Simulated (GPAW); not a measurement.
Crystal: Ag.

```
Ag
1.0
     0.00000    2.04275    2.04275
     2.04275    0.00000    2.04275
     2.04275    2.04275    0.00000
Ag
1
Direct
  0.00000 0.00000 0.00000
```

| Quantity | Value |
| --- | --- |
| Program | GPAW 26.7.0 |
| Task | relaxation of cell and atoms |
| Functional | PBEsol |
| Potentials or basis | PAW data sets generated in the run's folder for this functional |
| Cutoff | 600 eV |
| Basis | pw |
| k mesh | 11 × 11 × 11 |
| Occupations | fermi-dirac, width 0.05 eV |
| Spin | no spin polarisation |

At the start: pressure -2.9 GPa; volume 17.05 Å³/atom.

Problem. Where does the relaxation end?

Solution. Over 3 steps the energy falls by 4.1 meV/atom and the volume is 16.64 Å³/atom (-2.4 %); space group Fm-3m (No. 225, to 0.05 Å).

Step by step:
```csv
step,energy change (eV),largest force (eV/Å),pressure (GPa),volume (Å³)
1,0.0000,0.0000,-2.87,17.05
2,-0.0024,0.0000,-1.90,16.89
3,-0.0041,0.0000,-0.17,16.64
```

Final structure:
```
Ag
1.0
     0.00000    2.02627    2.02627
     2.02627    0.00000    2.02627
     2.02627    2.02627    0.00000
Ag
1
Direct
  0.00000 0.00000 0.00000
```

Caveat: the real-space grid changes only in steps as the cell moves.

Timing: the PBEsol cell relaxation behind this needed 34 s of wall time on one thread of Arm Neoverse V2. The host was shared with other jobs.
